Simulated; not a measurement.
# TaAs$_{2}$: dependence on the functional

Method: plane-wave DFT with PAW. The atoms stay where they are, in a cell that isn't relaxed at these levels; pressure is positive in compression. Spin–orbit coupling is left out, which matters for the gaps of heavy elements.

```
Ta As
1.0
     4.68375   -1.70995    0.00000
     4.68375    1.70995    0.00000
    -3.87457    0.00000    6.77027
Ta As
2 4
Direct
  0.84251 0.84251 0.80384
  0.15749 0.15749 0.19616
  0.13975 0.13975 0.52784
  0.86025 0.86025 0.47216
  0.59435 0.59435 0.89408
  0.40565 0.40565 0.10592
```

* occupation rule: Gaussian smearing, 0.1 eV
* spin treatment: unpolarised

```
functional mesh cutoff (eV) gap on mesh (eV) P (GPa) largest force (eV/Å)
       PBE  12×12×6          420             metal      2.1                 0.204
       LDA  12×12×6          420             metal     -6.1                 0.205
```

What do the runs give for PBEsol, r2SCAN?

They give:

```json
{"functional": "PBEsol", "mesh": "12×12×6", "cutoff (eV)": "420", "gap on mesh (eV)": "metal", "P (GPa)": "-3.2", "largest force (eV/Å)": "0.160"}
{"functional": "r2SCAN", "mesh": "12×12×6", "cutoff (eV)": "500", "gap on mesh (eV)": "metal", "P (GPa)": "-0.2", "largest force (eV/Å)": "0.013"}
```

Wall times with 6 atoms in the input: PBE single point, 46 s; PBEsol single point, 2.4 min; LDA single point, 2.8 min; r2SCAN single point, 4.8 min. They ran on one thread of Intel Xeon 6975P-C (Granite Rapids) or Intel Xeon at 2.5 GHz (Skylake/Cascade Lake). Each time covers all that its run computed. The hosts were shared, and the program was a development build.
